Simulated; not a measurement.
**NbN**

```yaml
crystal:
  lattice:
    - [2.94000, 0.00000, 0.00000]
    - [-1.47000, 2.54611, 0.00000]
    - [0.00000, 0.00000, 2.79000]
  atoms:
    - { symbol: Nb, position: [0.00000, 0.00000, 0.50000] }
    - { symbol: N, position: [0.66667, 0.33333, 0.00000] }
```

Atoms are numbered in the order listed.

The cell comes from COD entry 1539262, which wasn't checked; take it as a given geometry.

All numbers are computed: DFT, PBE, all-electron LAPW, scalar-relativistic; DFT, PBE, PAW with the program's default frozen-core files, scalar-relativistic.

For LAPW: a Γ-centred 16×16×15 k mesh, Fermi–Dirac smearing of 0.05 eV, basis error target 0.25 meV/atom, no spin polarisation. PAW takes a cutoff of 420 eV at this cell. The runs share mesh, smearing and spin set-up. Values come from LAPW unless marked.

| Quantity | Value |
| --- | --- |
| Pressure at this cell | 17.27 GPa |
| Band gap | none: bands cross the Fermi level, a metal |
| Stress xx, yy, zz (compression positive) | 11.09, 11.09, 29.65 GPa |
| Density of states at the Fermi level (0.2 eV bin) | 0.23 states/eV per cell |
| Löwdin charges (with 0.06 e of the cell spilling out of the atomic basis, so their sizes and signs hang on that basis) | Nb1 0.68, N2 -0.62 e |
| Bader charges (from the PAW run) | Nb1 +1.53, N2 -1.53 e |
| Volume per atom | 10.44 Å³ |

Cost: of two timed runs behind this (inputs of 2 atoms), the shorter took 28 s of wall time and the longer 85 s, on one thread (processor not recorded). The program was a development build.
